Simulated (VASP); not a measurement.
The system is Al2Zn.

```
Al Zn
1.0
     2.80131    0.00000    0.00000
     0.00000    4.85202    0.00000
     0.00000    0.00000    6.82194
Al Zn
4 2
Direct
  0.94094 0.26540 0.29606
  0.47896 0.88897 0.34129
  0.63589 0.14125 0.67335
  0.05339 0.66546 0.66162
  0.96844 0.05177 0.97931
  0.42238 0.48714 0.04837
```

The cell comes from a database or a generator and needn't be the stable form of this composition.

The cell isn't the ideal one: all atoms moved at random, sigma 0.25 Å a component.

```yaml
Program: VASP 6.6.1
Task: relaxation of cell and atoms
Functional: PBE
Potentials_or_basis: VASP PAW PBE potentials, release 64 (Al, Zn)
Cutoff: 600 eV
k_mesh: 9 × 6 × 4
Occupations: methfessel-paxton, width 0.2 eV
Spin: no spin polarisation
```

At the start: pressure 14.2 GPa; volume 15.45 Å³/atom.

Task: Where does the relaxation end?

Result: Over 28 steps the energy falls by 354.0 meV/atom and the volume is 16.14 Å³/atom (+4.4 %); space group C2/m (No. 12, to 0.05 Å).

Step by step:
```csv
step,energy change (eV),largest force (eV/Å),pressure (GPa),volume (Å³)
1,0.0000,4.3778,14.21,92.72
2,-1.4249,0.5967,-5.91,112.32
3,-1.4691,0.8724,-3.89,108.51
4,-1.7260,0.7137,-2.28,103.61
5,-1.8808,0.6472,2.34,96.03
6,-1.8841,0.6551,1.57,97.00
7,-1.9629,0.4504,0.35,97.92
8,-1.9939,0.3723,-0.62,98.98
9,-2.0369,0.2947,-0.23,97.97
10,-2.0609,0.3145,0.58,96.67
11,-2.0850,0.1930,-0.47,97.77
12,-2.0909,0.1481,-1.13,98.58
13,-2.1055,0.1412,-0.17,97.24
14,-2.1073,0.1611,0.42,96.51
15,-2.1134,0.1385,0.24,96.68
16,-2.1159,0.1134,0.04,96.89
17,-2.1205,0.0649,-0.13,97.07
18,-2.1216,0.0483,-0.25,97.22
19,-2.1223,0.0407,0.30,96.54
20,-2.1224,0.0417,0.15,96.70
21,-2.1231,0.0285,0.14,96.81
22,-2.1233,0.0243,0.04,96.92
23,-2.1235,0.0117,-0.12,97.12
24,-2.1235,0.0117,-0.17,97.12
25,-2.1237,0.0128,-0.04,96.94
26,-2.1237,0.0125,-0.04,96.94
27,-2.1237,0.0102,-0.02,96.88
28,-2.1237,0.0081,0.06,96.82
```

Final structure:
```yaml
crystal:
  lattice:
    - [2.79572, -0.00017, 0.00159]
    - [0.00037, 4.93063, -0.03451]
    - [-0.00199, -0.04640, 7.02406]
  atoms:
    - { symbol: Al, position: [0.99873, 0.33457, 0.32934] }
    - { symbol: Al, position: [0.49876, 0.83471, 0.32959] }
    - { symbol: Al, position: [0.50025, 0.16604, 0.67042] }
    - { symbol: Al, position: [0.00008, 0.66586, 0.67063] }
    - { symbol: Zn, position: [0.00067, 0.99939, 0.99977] }
    - { symbol: Zn, position: [0.50150, 0.49943, 0.00025] }
```

Time and hardware: the PBE cell relaxation behind this (6 atoms in its input) needed 47 min of wall time on one MPI rank of Intel Xeon Platinum 8488C (Sapphire Rapids). Launch command: `mpirun -np 1 vasp_std > vasp.out`. The host was shared, so the time is rough.
